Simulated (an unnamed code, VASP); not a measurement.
## Two plane-wave programs on H7ClO3

The input INCAR:

```
  PREC = Accurate
  ENCUT = 520
  EDIFF = 1E-8
  ISMEAR = -1
  SIGMA = 0.02
  LREAL = Auto
  LASPH = T
  NELM = 100
  ALGO = Fast
  ISIF = 2
  LWAVE = F
  LCHARG = F
  GGA = PE
  LEFG = T
  NBANDS = 49
```

Contents of KPOINTS:

```
regular mesh
0
Gamma
  4 4 4
```

POSCAR

```
H7ClO3
1.0
    3.8850630000     -5.3289930000      0.0000000000
    3.8850630000      5.3289930000      0.0000000000
   -3.6865700000      0.0000000000      5.3831220000
H Cl O
14 2 6
Direct
    0.2142580000      0.0503080000      0.4099980000
    0.4575860000      0.2953110000      0.5790030000
    0.0503080000      0.2142580000      0.9099980000
    0.2953110000      0.4575860000      0.0790030000
    0.7967750000      0.6778520000      0.7289110000
    0.5651860000      0.5613030000      0.4603790000
    0.6778520000      0.7967750000      0.2289110000
    0.5613030000      0.5651860000      0.9603790000
    0.5497270000      0.8327090000      0.7361460000
    0.3867630000      0.9143730000      0.8671830000
    0.4488520000      0.0421070000      0.6945370000
    0.8327090000      0.5497270000      0.2361460000
    0.9143730000      0.3867630000      0.3671830000
    0.0421070000      0.4488520000      0.1945370000
    0.8166800000      0.1409620000      0.4587520000
    0.1409620000      0.8166800000      0.9587520000
    0.3485130000      0.1569030000      0.5813520000
    0.1569030000      0.3485130000      0.0813520000
    0.6127560000      0.6149220000      0.6358540000
    0.6149220000      0.6127560000      0.1358540000
    0.5162920000      0.9716690000      0.8154930000
    0.9716690000      0.5162920000      0.3154930000
```

Input for the unnamed code:

```yaml
crystal:
  lattice:
    - [3.885063, -5.328993, 0.0]
    - [3.885063, 5.328993, 0.0]
    - [-3.68657, 0.0, 5.383122]
  atoms:
    - { symbol: H, position: [0.214258, 0.050308, 0.409998] }
    - { symbol: H, position: [0.457586, 0.295311, 0.579003] }
    - { symbol: H, position: [0.050308, 0.214258, 0.909998] }
    - { symbol: H, position: [0.295311, 0.457586, 0.079003] }
    - { symbol: H, position: [0.796775, 0.677852, 0.728911] }
    - { symbol: H, position: [0.565186, 0.561303, 0.460379] }
    - { symbol: H, position: [0.677852, 0.796775, 0.228911] }
    - { symbol: H, position: [0.561303, 0.565186, 0.960379] }
    - { symbol: H, position: [0.549727, 0.832709, 0.736146] }
    - { symbol: H, position: [0.386763, 0.914373, 0.867183] }
    - { symbol: H, position: [0.448852, 0.042107, 0.694537] }
    - { symbol: H, position: [0.832709, 0.549727, 0.236146] }
    - { symbol: H, position: [0.914373, 0.386763, 0.367183] }
    - { symbol: H, position: [0.042107, 0.448852, 0.194537] }
    - { symbol: Cl, position: [0.81668, 0.140962, 0.458752] }
    - { symbol: Cl, position: [0.140962, 0.81668, 0.958752] }
    - { symbol: O, position: [0.348513, 0.156903, 0.581352] }
    - { symbol: O, position: [0.156903, 0.348513, 0.081352] }
    - { symbol: O, position: [0.612756, 0.614922, 0.635854] }
    - { symbol: O, position: [0.614922, 0.612756, 0.135854] }
    - { symbol: O, position: [0.516292, 0.971669, 0.815493] }
    - { symbol: O, position: [0.971669, 0.516292, 0.315493] }
kpoints:
  mp_grid: { grid: [4, 4, 4] }
scf:
  occupations: { method: fermi_dirac, width: 0.02 }
hamiltonian:
  xc: pbe
  pseudopotentials: { kind: paw }
output:
  forces: true
  stress: true
  populations: true
  efg:
    quadrupole_moments_barn: { H: 0.00285783, Cl: -0.08112, O: -0.02558 }
    contact_densities: true
```

The cell comes from a database or a generator and needn't be the stable form of this composition.

Alike in both runs: task electric field gradients; functional PBE; k mesh 4 × 4 × 4; occupations fermi-dirac, width 0.02 eV; no spin polarisation.

|  | VASP | unnamed code |
| --- | --- | --- |
| version | VASP 6.6.1 | unnamed code |
| potentials or method | VASP PAW PBE potentials, release 64 (H, Cl, O) | plane-wave PAW, scalar-relativistic |
| plane-wave cutoff (eV) | 520 | 420 |
| valence electrons in the cell | 64 | 64 |

```tsv
	VASP	unnamed code	unnamed code less VASP
gap on the k mesh at the Fermi level (eV)	4.18	4.17	-0.007
pressure (GPa)	0.2	0.3	+0.09
largest component of the traceless stress (GPa)	0.43	0.51	+0.079
rms of the force components (eV/Å)	0.071	0.085	+0.0140
Vzz of the field gradient on the site that differs most (V/Å²)	-117.3	119.1	+236.38
```

Atom by atom the forces differ by 0.042 eV/Å (rms over components). One of these differences is far larger than is usual between the two programs; its cause wasn't traced.

A hybrid or GW would open this gap; PBE tends to underestimate it.

Cost of the runs:

- unnamed code: 30 s of wall time on 1 thread of an Arm Neoverse V2, started by `dft run input.yaml --threads 1 --pin off --max-ram 2560MiB --backend cpu --events-out ev --progress --plain --runs-dir out`.

Each time is that of a single run on a host shared with other jobs, which can slow it. A time includes anything else that the run computed. The unnamed code was a development build. These times show the scale of the cost.
